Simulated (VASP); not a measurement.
# SiO2 (P1) in VASP: convergence with ENAUG

Aim: find how far ENAUG must go before the results for SiO2 settle, at PBE. This setting moves, with any that are tied to it; all else stays.

All numbers are computed with VASP 6.6.1; they aren't measurements. Logs are shortened: lines on timing, memory, paths and dates and some standing lists are left out, and cuts for length are marked.

### 1 The cell of the first run

The typed cell holds 9 atoms: a = 4.917 Å, b = 4.917 Å, c = 5.432 Å, α = 90.00°, β = 90.00°, γ = 120.00°.

The cell comes from a database or a generator and needn't be the stable form of this composition.

The cell isn't the ideal one: atoms moved at random, drawn with an rms of 0.02 Å.

### 2 With ENAUG 300

Contents of INCAR:

```
ALGO = Fast
EDIFF = 1E-7
ENAUG = 300
ENCUT = 520
GGA = PE
ISIF = 2
ISMEAR = 0
LASPH = T
LCHARG = F
LREAL = F
LWAVE = F
NBANDS = 34
NELM = 60
PREC = Medium
SIGMA = 0.02
```

Contents of KPOINTS:

```
k-points
0
Gamma
  5 5 4
```

Contents of POSCAR:

```
SiO2
1.0
    4.9165578074      0.0000000000      0.0000000000
   -2.4582789037      4.2578639604      0.0000000000
    0.0000000000      0.0000000000      5.4316252501
Si O
3 6
Direct
    0.4676320000     -0.0001120000      0.6663200000
    0.5330290000      0.5325440000     -0.0005790000
    0.0013440000      0.4724050000      0.3319990000
    0.7302280000      0.1453010000      0.4501590000
    0.8604070000      0.5927910000      0.1193220000
    0.4149880000      0.2706680000      0.7878610000
    0.2662590000      0.4130030000      0.2135620000
    0.5857500000      0.8516000000      0.8812820000
    0.1456120000      0.7290310000      0.5451790000
```

Potentials or basis: VASP PAW PBE potentials, release 64 (Si, O).

Run with:

```bash
$ cat potpaw_PBE.64/Si/POTCAR potpaw_PBE.64/O/POTCAR > POTCAR
$ mpirun -np 1 vasp_std > vasp.out
```

OUTCAR:

```text
EDIFF = 1E-7
   ENCUT = 520
   GGA = PE
   ISIF = 2
   ISMEAR = 0
   LASPH = T
   LREAL = F
   NELM = 60
   PREC = Medium

 Found     51 irreducible k-points:

 Following reciprocal coordinates:
            Coordinates               Weight
  0.000000  0.000000  0.000000      1.000000
  0.200000  0.000000  0.000000      2.000000
  0.000000  0.200000  0.000000      2.000000
 -0.200000  0.200000  0.000000      2.000000
  0.400000  0.000000  0.000000      2.000000
  0.000000  0.400000  0.000000      2.000000
   k-points           NKPTS =     51   k-points in BZ     NKDIM =     51   number of bands    NBANDS=     34
   number of dos      NEDOS =    301   number of ions     NIONS =      9
   total plane-waves  NPLWV =  23520
   dimension x,y,z NGX =    28 NGY =   28 NGZ =   30
   dimension x,y,z NGXF=    28 NGYF=   28 NGZF=   30
   ions per type =               3   6
   NGX,Y,Z   is equivalent  to a cutoff of   9.47,  9.47,  9.18 a.u.
   NGXF,Y,Z  is equivalent  to a cutoff of   9.47,  9.47,  9.18 a.u.
 SYSTEM =  unknown system
   PREC   = medium    normal or accurate (medium, high low for compatibility)
   ISTART =      0    job   : 0-new  1-cont  2-samecut
   ICHARG =      2    charge: 1-file 2-atom 10-const
   ISPIN  =      1    spin polarized calculation?
   LNONCOLLINEAR =      F non collinear calculations
   LSORBIT =      F    spin-orbit coupling
   LASPH  =      T    aspherical Exc in radial PAW
   ENCUT  =  520.0 eV  38.22 Ry    6.18 a.u.   9.14  9.14 10.10*2*pi/ulx,y,z
   NELM   =     60;   NELMIN=  2; NELMDL= -5     # of ELM steps
   EDIFF  = 0.1E-06   stopping-criterion for ELM
[... 44 lines left out ...]
  ---------------------------------------------------
  free energy    TOTEN  =       -71.03866862 eV

  energy without entropy =      -71.03866862  energy(sigma->0) =      -71.03866862

 E-fermi :   1.2115     XC(G=0):  -9.1839

 val. band max:        1.0505225907   @ k =   0.4000   0.2000   0.0000
 cond. band min:       7.0109012794   @ k =   0.0000   0.0000   0.0000
 fundamental gap:      5.9603786887
 Fermi energy:         1.2114965522

 k-point     1 :       0.0000    0.0000    0.0000
  band No.  band energies     occupation
      1     -18.3614      2.00000
      2     -16.9042      2.00000
      3     -16.8007      2.00000
      4     -16.2265      2.00000
      5     -16.1448      2.00000
      6     -16.1253      2.00000
[... 211 lines left out ...]
     33      12.9826      0.00000
     34      13.6637      0.00000

 [... further k-points ...]

------------------------ aborting loop because EDIFF is reached ----------------------------------------

  FORCE on cell =-STRESS in cart. coord.  units (eV):
  Direction    XX          YY          ZZ          XY          YZ          ZX
  --------------------------------------------------------------------------------------
  -------------------------------------------------------------------------------------
  Total        3.6583996      5.0157855      4.5923051     -0.6431172      0.8638265      0.4134990
  in kB       51.5488515     70.6751611     64.7080912     -9.0618725     12.1717882      5.8264267
  external PRESSURE =      62.3107013 kB  Pullay stress =       0.0000000 kB

 VOLUME and BASIS-vectors are now :
 -----------------------------------------------------------------------------
  energy-cutoff  :      520.00
  volume of cell :      113.71
      direct lattice vectors                 reciprocal lattice vectors
     4.916557807  0.000000000  0.000000000     0.203394334  0.117429773  0.000000000
    -2.458278904  4.257863960  0.000000000     0.000000000  0.234859547  0.000000000
     0.000000000  0.000000000  5.431625250     0.000000000  0.000000000  0.184106958

 POSITION                                       TOTAL-FORCE (eV/Angst)
 -----------------------------------------------------------------------------------
     -0.15886      4.25739      3.61920         0.311989      0.065270      0.066532
      1.31153      2.26750      5.42848         0.059623     -0.276729      0.851842
     -1.15470      2.01144      1.80329        -0.010160     -0.787141     -0.079303
      3.23302      0.61867      2.44509         0.031862     -0.106572     -0.007675
      2.77300      2.52402      0.64811        -0.429104      0.215781     -0.517297
      1.37494      1.15247      4.27937        -0.010650     -0.665813     -0.604239
      0.29380      1.75851      1.15999         0.601745     -0.165404     -0.128342
      0.78640      3.62600      4.78679        -0.351479      1.009792     -0.448296
     -1.07625      3.10411      2.96121        -0.203828      0.710817      0.866778
 -----------------------------------------------------------------------------------
    total drift:                                0.008174      0.001437      0.001850

  FREE ENERGIE OF THE ION-ELECTRON SYSTEM (eV)
  ---------------------------------------------------
  free  energy   TOTEN  =       -71.0386686212 eV

  energy  without entropy=      -71.0386686212  energy(sigma->0) =      -71.03866862
```

stdout:

```text
POSCAR found type information on POSCAR SiO
 POSCAR found :  2 types and       9 ions
 scaLAPACK will be used
 LDA part: xc-table for (Slater+PW92), standard interpolation
 POSCAR, INCAR and KPOINTS ok, starting setup
 FFT: planning ... GRIDC
 FFT: planning ... GRID_SOFT
 FFT: planning ... GRID
 WAVECAR not read
 entering main loop
```

It took 4 min on 1 thread of Intel Xeon Platinum 8375C at 2.90GHz (Ice Lake), shared host; peak memory 0.22 GiB.

Results:

```
Free energy            : -71.0387 eV
Pressure               : 6.2 GPa
Largest force          : 1.159 eV/Å
Band gap on the k mesh : 5.96 eV, indirect (least direct gap 6.25 eV)
```

### 3 With ENAUG 400

Changes to INCAR since step 2:

```diff
@@ -2,3 +2,3 @@
 EDIFF = 1E-7
-ENAUG = 300
+ENAUG = 400
 ENCUT = 520
```

KPOINTS is that of step 2.

POSCAR is that of step 2.

Potentials or basis: VASP PAW PBE potentials, release 64 (Si, O).

Run with:

```bash
$ cat potpaw_PBE.64/Si/POTCAR potpaw_PBE.64/O/POTCAR > POTCAR
$ mpirun -np 1 vasp_std > vasp.out
```

Run time: 3.2 min. Hardware: 1 thread of Intel Xeon Platinum 8375C at 2.90GHz (Ice Lake), shared host; peak memory 0.22 GiB.

What came out:

```yaml
Free_energy: -71.0266 eV
Pressure: 6.2 GPa
Largest_force: 1.175 eV/Å
Band_gap_on_the_k_mesh: 5.96 eV, indirect (least direct gap 6.25 eV)
```

### 4 With ENAUG 500

Changes to INCAR since step 3:

```diff
@@ -2,3 +2,3 @@
 EDIFF = 1E-7
-ENAUG = 400
+ENAUG = 500
 ENCUT = 520
```

KPOINTS is that of step 3.

POSCAR is that of step 3.

Run with:

```bash
$ cat potpaw_PBE.64/Si/POTCAR potpaw_PBE.64/O/POTCAR > POTCAR
$ mpirun -np 1 vasp_std > vasp.out
```

Run time: 4.4 min. Hardware: 1 thread of Intel Xeon Platinum 8375C at 2.90GHz (Ice Lake), shared host; peak memory 0.23 GiB.

Results:

| Property | Result |
| --- | --- |
| Free energy | -71.0240 eV |
| Pressure | 6.2 GPa |
| Largest force | 1.178 eV/Å |
| Band gap on the k mesh | 5.96 eV, indirect (least direct gap 6.25 eV) |

### 5 With ENAUG 700

Changes to INCAR since step 4:

```diff
@@ -2,3 +2,3 @@
 EDIFF = 1E-7
-ENAUG = 500
+ENAUG = 700
 ENCUT = 520
```

KPOINTS is that of step 4.

POSCAR is that of step 4.

Run with:

```bash
$ cat potpaw_PBE.64/Si/POTCAR potpaw_PBE.64/O/POTCAR > POTCAR
$ mpirun -np 1 vasp_std > vasp.out
```

Run time: 4.1 min. Hardware: 1 thread of Intel Xeon Platinum 8375C at 2.90GHz (Ice Lake), shared host; peak memory 0.23 GiB.

What came out:

```
Free energy            : -71.0220 eV
Pressure               : 6.2 GPa
Largest force          : 1.174 eV/Å
Band gap on the k mesh : 5.96 eV, indirect (least direct gap 6.25 eV)
```

### 6 Summary

```tsv
ENAUG	energy less the tightest run, at zero smearing (meV/atom)	pressure (GPa)	largest force (eV/Å)	SCF cycles	CPU time (s)	peak memory (GiB)
300	-1.85	6.23	1.159	17	240	0.22
400	-0.52	6.18	1.175	17	190	0.22
500	-0.23	6.20	1.178	17	260	0.23
700	0.00	6.19	1.174	17	250	0.23
```

Against the tightest run, the energy stays within 1 meV/atom from 400 on; the pressure stays within 0.1 GPa from 300 on; the largest force stays within 0.005 eV/Å from 400 on. The tightest run that finished is the yardstick and may itself not be fully converged.

Caveats: an odd mesh through Γ misses points on the zone boundary, where band edges often lie.
